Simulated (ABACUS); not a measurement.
Runs of ABACUS 3.10.1 on MgO2. It takes space group Pa-3 (No. 205, cubic). The conventional cell has a = 4.829 Å, b = 4.829 Å, c = 4.829 Å, α = 90.00°, β = 90.00°, γ = 90.00°. Around Mg (site symmetry -3) lie 6 O at 2.07 Å. Around O (site symmetry 3) lie 1 O at 1.50 Å. The cell is a database's computed one.

```tsv
cell	gap on the mesh (eV)	pressure (GPa)	largest force (eV/Å)
atoms relaxed from: cell strained by +0.06 along c	3.42	-0.8	-
atoms relaxed from: cell strained by -0.06 along c	3.69	17.6	-
atoms relaxed	(a)	6.6	-
atoms relaxed from: cell strained by +0.03 along c	3.55	2.5	0.01
atoms relaxed from: cell strained by -0.03 along c	(b)	11.7	0.01
```

Alike in all rows: task relaxation of the atoms; level PBE; potentials or basis PseudoDojo NC SR 0.4.1 PBE standard, DZP LCAO (the cutoffs set its grid); no spin polarisation; k mesh 4 × 4 × 4; cutoff (eV) 1361; smearing fermi-dirac 0.05 eV.

Task: Estimate the missing entries.

Result: (a) 3.70; (b) 3.72.

Caveats: the atomic orbitals were generated for these runs and aren't a published set; the basis of atomic orbitals isn't converged, which shifts pressures, moduli and gaps.

A k mesh can miss the band edges.

Time and hardware: 5 timed runs behind this (PBE relaxation; inputs of 12 atoms) needed 23 to 67 s of wall time each (median 46 s), on 4 MPI ranks of AMD EPYC 9R45 (Zen 5). The hosts were shared with other jobs.
